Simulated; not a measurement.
A plane-wave DFT run (scalar-relativistic PAW potentials unless the input names others): input and command.

```yaml
crystal:
  lattice:
    - [4.1946447352, 0.0, 0.0]
    - [0.0, 4.1946447352, 0.0]
    - [0.0, 0.0, 4.1946447352]
  atoms:
    - { symbol: K, position: [0.0, 0.0, 0.0] }
    - { symbol: I, position: [0.5, 0.5, 0.5] }
basis:
  ecutwfc: 420
kpoints:
  mp_grid: { grid: [6, 6, 6] }
hamiltonian:
  xc: pbesol
  hubbard: { sites: [{ species: K, l: p, u_eff: -5.0 }] }
scf:
  occupations: { method: gaussian, width: 0.02 }
  max_iter: 50
output:
  forces: true
  eigenvalues: true
  stress: true
```

```bash
dft run input.yaml --threads 1 --pin off --max-ram 1331MiB --backend cpu --events-out ev --progress --plain --runs-dir out
```

Abridged log:
```
Basis set: ecut = 420 eV, 1419 PW (Γ), exchange–correlation on 60×60×60 points (8 copies of the dense FFT grid, shifted against one another)
Bands: 17, of which v1, the nominal top of the filled ones, is band 13 counted from 1 (12 counted from 0)
Symmetry: 48 space group operations
k-points: 20 of 216
SCF iter   1: F=—  HF=-8955.089213 eV  |F-HF|=—  |Δ(HF+E_count)|=         —  Δρ=5.33e-2  dr2=4.74e0  ethr=3.10e-3  ⟨swp⟩=7.0  Hψ=2022  notcnv=0
SCF iter   2: F=—  HF=-8953.090037 eV  |F-HF|=—  |Δ(HF+E_count)|=    2.00e0  Δρ=1.60e-2  dr2=4.78e-1  ethr=3.10e-3  ⟨swp⟩=4.2  Hψ=959  notcnv=0
SCF iter   3: F=—  HF=-8952.870328 eV  |F-HF|=—  |Δ(HF+E_count)|=   2.20e-1  Δρ=5.75e-3  dr2=3.49e-2  ethr=1.84e-3  ⟨swp⟩=3.5  Hψ=632  notcnv=0
SCF iter   4: F=—  HF=-8952.865646 eV  |F-HF|=—  |Δ(HF+E_count)|=   4.68e-3  Δρ=1.64e-3  dr2=2.94e-3  ethr=1.34e-4  ⟨swp⟩=3.8  Hψ=677  notcnv=0
SCF iter   5: F=—  HF=-8952.865543 eV  |F-HF|=—  |Δ(HF+E_count)|=   1.03e-4  Δρ=3.09e-4  dr2=8.46e-5  ethr=1.13e-5  ⟨swp⟩=2.1  Hψ=522  notcnv=0
SCF iter   6: F=—  HF=-8952.865610 eV  |F-HF|=—  |Δ(HF+E_count)|=   6.68e-5  Δρ=5.72e-5  dr2=2.60e-6  ethr=3.25e-7  ⟨swp⟩=2.4  Hψ=536  notcnv=0
SCF iter   7: F=—  HF=-8952.865613 eV  |F-HF|=—  |Δ(HF+E_count)|=   3.43e-6  Δρ=1.40e-5  dr2=2.23e-7  ethr=1.00e-8  ⟨swp⟩=2.0  Hψ=600  notcnv=0
SCF iter   8: F=-8952.865613 eV  HF=-8952.865613 eV  |F-HF|=9.75e-9  |Δ(HF+E_count)|=   1.58e-8  Δρ=3.45e-6  dr2=7.45e-9  ethr=3.85e-10  ⟨swp⟩=7.3  Hψ=1838  notcnv=0
SCF 1 converged in 8 iterations: F = -8952.865613 eV  dr2 = 7.45e-9
SCF converged after 8 iterations
Free energy (F): -8952.865613 eV
Harris-Foulkes:  -8952.865613 eV  (|F-HF|=9.75e-9)
Internal energy: -8952.865613 eV  (E = F + TS)
E sigma→0 (E₀):  -8952.865613 eV
Fermi energy:    5.869549 eV
--- Forces (eV/Å), atoms counted from 1 ---
  atom   1  K      0.00000000     0.00000000     0.00000000
  atom   2  I      0.00000000     0.00000000     0.00000000
--- Stress (GPa, compression-positive) ---
       -0.068025       0.000000       0.000000
        0.000000      -0.068025       0.000000
        0.000000       0.000000      -0.068025
  P = ⅓ Tr σ = -0.0680 GPa (-0.680 kbar)
Occupation matrices written to <dir>
```

What is wrong with this input?

The fault is an enormous or negative U (hamiltonian.hubbard: not typed → {"sites": [{"species": "K", "l": "p", "u_eff": -5.0}]}, the first being the value of the sound run). Setting it back cures it. The run converged all the same, with an energy at zero smearing 850 meV/atom below the reference's (the Hamiltonian itself differs), pressure -0.07 GPa, largest force 0.000 eV/Å, gap on the mesh 3.39 eV, so convergence alone doesn't show that an input is right. A reference run from the same start on usual settings converged with pressure 0.37 GPa, largest force 0.000 eV/Å, gap on the mesh 3.36 eV.

Time and hardware: of two timed runs behind this (inputs of 2 atoms), the shorter took 5.9 s of wall time and the longer 10 s, on one thread (processor not recorded). Among them: PBEsol single point, 5.9 s. The program was a development build.
